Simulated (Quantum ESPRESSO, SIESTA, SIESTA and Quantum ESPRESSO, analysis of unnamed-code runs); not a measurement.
**SrO (Fm-3m):V_O, a ladder of methods on one cell (SIESTA and Quantum ESPRESSO)**

Question: at which Fermi levels does V_O in SrO (Fm-3m) change its charge, and how much of the answer depends on the basis, the mesh and the program? The model is a cell of 54 host atoms with 1 O taken out.

Program: SIESTA and Quantum ESPRESSO. Level of theory: SIESTA numerical-orbital DFT, PBEsol, DZP basis, PseudoDojo 0.4.1 potentials converted to PSML; charged supercells in a uniform background, point-charge correction with alignment at far sites. Results are calculated unless marked as measured.

## (1) Starting point

The cell holds 53 atoms: 27 Sr and 26 O. Its edges and angles: a = 11.008 Å, b = 11.008 Å, c = 11.008 Å, α = 60.0°, β = 60.0°, γ = 60.0°. It derives from SrO (space group Fm-3m). Nearest the centre at fractional (0.667, 0.667, 0.333): Sr45 at 2.59 Å, Sr33 at 2.59 Å, Sr49 at 2.59 Å, Sr27 at 2.59 Å, Sr43 at 2.59 Å, Sr31 at 2.59 Å, O22 at 3.67 Å, O48 at 3.67 Å.

Coordinates:

```xyz
53
Lattice="0.0006 7.7838 7.7838 7.7838 0.0006 7.7838 7.7838 7.7838 0.0006" Properties=species:S:1:pos:R:3 pbc="T T T"
Sr    2.5947    2.5947    2.5947
O     0.0000    0.0000    0.0000
Sr    5.1893    5.1893    2.5949
O     2.5946    2.5946    0.0002
Sr    7.7839    7.7839    2.5951
O     5.1892    5.1892    0.0004
Sr    5.1893    2.5949    5.1893
O     2.5946    0.0002    2.5946
Sr    7.7839    5.1895    5.1895
O     5.1892    2.5948    2.5948
Sr   10.3784    7.7841    5.1897
O     7.7838    5.1894    2.5950
Sr    7.7839    2.5951    7.7839
O     5.1892    0.0004    5.1892
Sr   10.3784    5.1897    7.7841
O     7.7838    2.5950    5.1894
Sr   12.9730    7.7843    7.7843
O    10.3783    5.1896    5.1896
Sr    2.5949    5.1893    5.1893
O     0.0002    2.5946    2.5946
Sr    5.1895    7.7839    5.1895
O     2.5948    5.1892    2.5948
Sr    7.7841   10.3784    5.1897
O     5.1894    7.7838    2.5950
Sr    5.1895    5.1895    7.7839
O     2.5948    2.5948    5.1892
Sr    7.7841    7.7841    7.7841
O     5.1894    5.1894    5.1894
Sr   10.3787   10.3787    7.7843
O     7.7840    7.7840    5.1896
Sr    7.7841    5.1897   10.3784
O     5.1894    2.5950    7.7838
Sr   10.3787    7.7843   10.3787
O     7.7840    5.1896    7.7840
Sr   12.9732   10.3789   10.3789
O    10.3786    7.7842    7.7842
Sr    2.5951    7.7839    7.7839
O     0.0004    5.1892    5.1892
Sr    5.1897   10.3784    7.7841
O     2.5950    7.7838    5.1894
Sr    7.7843   12.9730    7.7843
O     5.1896   10.3783    5.1896
Sr    5.1897    7.7841   10.3784
O     2.5950    5.1894    7.7838
Sr    7.7843   10.3787   10.3787
O     5.1896    7.7840    7.7840
Sr   10.3789   12.9732   10.3789
O     7.7842   10.3786    7.7842
Sr    7.7843    7.7843   12.9730
O     5.1896    5.1896   10.3783
Sr   10.3789   10.3789   12.9732
Sr   12.9735   12.9735   12.9735
O    10.3788   10.3788   10.3788
```

The host's dielectric constants go in as inputs: 3.85 for the electrons alone, 20.08 with the ions, from a response run on this crystal (DFPT, PBEsol, Quantum ESPRESSO) at that run's own cell.

The cell's shortest repeat is 11.0 Å.

The primitive cell was relaxed at this level beforehand, to 34.93 Å³.

The defect-free supercell was relaxed beforehand, from displaced atoms: they ended at most 0.01 Å from the sites they started about, so the symmetric structure holds.

## (2) Band edges

Levels are counted from the valence top, which comes from the unit cell, dense mesh; the energy of the host comes from the defect-free supercell at the defects' own k-points, so that the host's part of the sampling error cancels.

The input, host.fdf:

```
SystemName                      SrO
SystemLabel                     host
NumberOfSpecies                 2
NumberOfAtoms                   2
%block ChemicalSpeciesLabel
  1   38 Sr
  2    8 O
%endblock ChemicalSpeciesLabel
LatticeConstant                 1.0 Ang
%block LatticeVectors
     0.000209000     2.594586000     2.594586000
     2.594586000     0.000209000     2.594586000
     2.594586000     2.594586000     0.000209000
%endblock LatticeVectors
AtomicCoordinatesFormat         Fractional
%block AtomicCoordinatesAndAtomicSpecies
     0.499999904     0.499999904     0.499999904  1
     0.000000000     0.000000000     0.000000000  2
%endblock AtomicCoordinatesAndAtomicSpecies
%block kgrid.MonkhorstPack
   10   0   0  0.00
    0  10   0  0.00
    0   0  10  0.00
%endblock kgrid.MonkhorstPack
XC.Functional                   GGA
XC.Authors                      PBEsol
PAO.BasisSize                   DZP
PAO.EnergyShift                 0.005 Ry
Mesh.Cutoff                     300 Ry
OccupationFunction              FD
ElectronicTemperature           0.01 eV
MaxSCFIterations                150
SCF.MustConverge                true
SCF.Mixer.Method                Pulay
SCF.Mixer.Weight                0.2
SCF.Mixer.History               10
SCF.DM.Tolerance                1.0e-4
SCF.H.Tolerance                 1.0e-3 eV
WriteForces                     true
Charge.Mulliken                 end
```

On the command line:

```bash
> OMP_NUM_THREADS=1 siesta host.fdf > host.out
```

What it wrote:

```text
Version         : 5.4.2

                           ***********************
                           *  WELCOME TO SIESTA  *
                           ***********************

[...]
reinit: Reading from file host.fdf

reinit: -----------------------------------------------------------------------
reinit: System Name: SrO
reinit: -----------------------------------------------------------------------
reinit: System Label: host
reinit: -----------------------------------------------------------------------

initatom: Reading input for the pseudopotentials and atomic orbitals ----------
Species number:   1 Atomic number:   38 Label: Sr
Species number:   2 Atomic number:    8 Label: O

[... pseudopotential checks and orbital generation ...]

prinput: Basis input

PAO.BasisType split

%block ChemicalSpeciesLabel
    1   38 Sr                      # Species index, atomic number, species label
    2    8 O                       # Species index, atomic number, species label
%endblock ChemicalSpeciesLabel

%block PAO.Basis                 # Define Basis set
# WARNING: This information might be incomplete!
[...]
(Free)E + p*V (eV/cell)    -1380.5643
Target enthalpy (eV/cell)    -1380.5412
[...]
siesta: Final energy (eV):
siesta:  Band Struct. =    -324.230043
siesta:       Kinetic =     551.762443
siesta:       Hartree =     230.885657
siesta:         Exch. =    -314.160566
siesta:         Corr. =     -26.255438
siesta:   Exch.-corr. =    -340.416004
siesta:  Ion-electron =   -1040.979078
siesta:       Ion-ion =    -781.794180
siesta:         Total =   -1380.541162
siesta:         Fermi =      -7.531836
[...]
siesta: Stress tensor (static) (eV/Ang**3):
siesta:     0.000663   -0.000008   -0.000008
siesta:    -0.000008    0.000663   -0.000008
siesta:    -0.000008   -0.000008    0.000663
[...]
siesta: Cell volume =         34.928644 Ang**3
[...]
siesta: Pressure (static):
siesta:                Solid            Molecule  Units
siesta:          -0.00000722         -0.00000722  Ry/Bohr**3
siesta:          -0.00066312         -0.00066327  eV/Ang**3
siesta:          -1.06243699         -1.06268120  kBar
[...]
mulliken: Qtot =       16.000

Mulliken Atomic Populations:
Atom #   charge [q] valence [e]  Species
     1     1.177622    8.822378  Sr
     2    -1.177622    7.177622  O
 Total     0.000000

Job completed
```

The job ended after 12 s (1 MPI rank of Arm Neoverse V2, shared host; peak memory 0.18 GiB).

The gap at this level is 2.86 eV.

Test of the sampling: at one point at (¼, ¼, ¼) the host's energy lies 15 meV an atom above its value on the primitive cell's dense mesh, close enough for the relaxations, while formation energies at this sampling may be off by a tenth of an eV or more.

[end of part 1 of 6]

[Logs are printed without paths, hosts, clocks, repeated set-up lines and the standing remarks that a program may print on its own settings, such as how far it seeks lower states.]

[Hosts, paths, dates, database ids (printed as entryN), source tags and the programs' standing remarks are cut or masked in the printed files.]

[For some hosts the program warned that the k-mesh of the response run may be too coarse for force constants and the static dielectric constant; such warnings are not shown here.]

[Charge tables in the logs are Mulliken or Hirshfeld populations, whose sizes and signs can differ; where basis functions stand at a vacancy, SIESTA counts their charge against the missing atom's valence.]

[In relaxation paths of CP2K, step 0 can be the structure after the first move, since the trajectory file begins there, and the last row can be the final structure solved once more.]

[This study's Quantum ESPRESSO runs used version 7.5.]
